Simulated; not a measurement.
ZrS: a faulty run and its cure

Someone meant to compute ZrS with r2SCAN, plane waves and PAW and wrote this input.

```yaml
crystal:
  lattice:
    - [0.0, 1.389089625, 1.389089625]
    - [1.389089625, 0.0, 1.389089625]
    - [1.389089625, 1.389089625, 0.0]
  atoms:
    - { symbol: Zr, position: [0.0, 0.0, 0.0] }
    - { symbol: S, position: [0.5, 0.5, 0.5] }
basis:
  ecutwfc: 500
kpoints:
  mp_grid: { grid: [14, 14, 14] }
hamiltonian:
  xc: r2scan
scf:
  occupations: { method: gaussian, width: 0.1 }
  max_iter: 97
output:
  forces: true
  stress: true
  eigenvalues: true
```

Command:

```bash
dft run input.yaml --threads 1 --pin off --max-ram 2560MiB --backend cpu --events-out ev --progress --plain --runs-dir out
```

Output, shortened (HF is the Harris–Foulkes energy, dr2 the density residual in eV):

```text
Bands: 13, of which v1, the nominal top of the filled ones, is band 9 counted from 1 (8 counted from 0)
Symmetry: 48 space group operations
Space group: Fm-3m (ITA 225), of the structure as read, at distance tolerance 1.8e-5 Å
k-points: 104 of 2744
PAW frozen core: Zr, regenerated for the run's functional (the file was generated under x = pbe(κ = 0.804, μ = 0.2195), c = pbe(β = 0.0667))
PAW frozen core: S, regenerated for the run's functional (the file was generated under x = pbe(κ = 0.804, μ = 0.2195), c = pbe(β = 0.0667))
Initial density: superposition of atomic densities, corrected by the library's trained network
SCF iter   1: HF=-4944.352775 eV  Δρ=2.55e0  dr2=7.08e1  dr2_τ=2.91e1
SCF iter   2: HF=-4919.745343 eV  Δρ=4.80e-1  dr2=4.73e0  dr2_τ=8.87e-1
automatic band count: the SCF goes on with 17 bands, as 13 were too few: the levels above may hold too much charge
SCF iter   3: HF=-4918.179745 eV  Δρ=1.28e-1  dr2=2.74e-1  dr2_τ=3.76e-1
SCF iter   4: HF=-4918.152502 eV  Δρ=2.49e-2  dr2=3.88e-3  dr2_τ=4.40e-3
SCF iter   5: HF=-4918.157285 eV  Δρ=4.58e-3  dr2=2.33e-4  dr2_τ=8.34e-5
SCF iter   6: HF=-4918.157695 eV  Δρ=4.61e-4  dr2=2.65e-6  dr2_τ=4.17e-7
SCF iter   7: HF=-4918.157704 eV  Δρ=3.97e-5  dr2=3.92e-8  dr2_τ=1.55e-8
SCF iter   8: F=-4918.157704 eV  HF=-4918.157704 eV  Δρ=2.11e-6  dr2=9.87e-11  dr2_τ=5.47e-11
SCF 1 converged in 8 iterations: F = -4918.157704 eV  dr2 = 9.87e-11
SCF converged after 8 iterations
Free energy (F): -4918.157704 eV
E sigma→0 (E₀):  -4918.156421 eV
Entropy (-TS):   -0.002565 eV (-1.283 meV/atom)
Fermi energy:    92.826506 eV
--- Forces (eV/Å), atoms counted from 1 ---
  atom   1  Zr    -0.00000000     0.00000000     0.00000000
  atom   2  S      0.00000000    -0.00000000     0.00000000
--- Stress (GPa, compression-positive) ---
     9612.812233      -0.000000       0.000000
       -0.000000    9612.812233      -0.000000
        0.000000      -0.000000    9612.812233
  P = ⅓ Tr σ = 9612.8122 GPa (96128.122 kbar)
```

Task: Which fault does the input hold?
A. A Hubbard U on a shell that the atom lacks
B. Lattice vectors converted from bohr twice
C. No spin polarisation on a magnet
D. Starting moments without spin polarisation
E. A total moment locked at a wrong value

Result: B. Every length is 0.529 of its true value, so the cell is crushed to 15 % of its volume. The cure is the vectors in angstrom.

The change to the input (which also takes the iteration limit of the reference run):

```diff
 crystal:
   lattice:
-    - [0.0, 1.389089625, 1.389089625]
-    - [1.389089625, 0.0, 1.389089625]
-    - [1.389089625, 1.389089625, 0.0]
+    - [0.0, 2.625, 2.625]
+    - [2.625, 0.0, 2.625]
+    - [2.625, 2.625, 0.0]
 scf:
-  max_iter: 97
```

With the mended input the run converges and gives no gap, a pressure of -1.98 GPa. The faulty run's energy lay 92.91 eV per atom higher.

Time of the mended run: 5.2 s on 1 thread of Intel(R) Xeon(R) Platinum 8559C (Emerald Rapids), on a shared host, peak memory 0.53 GiB.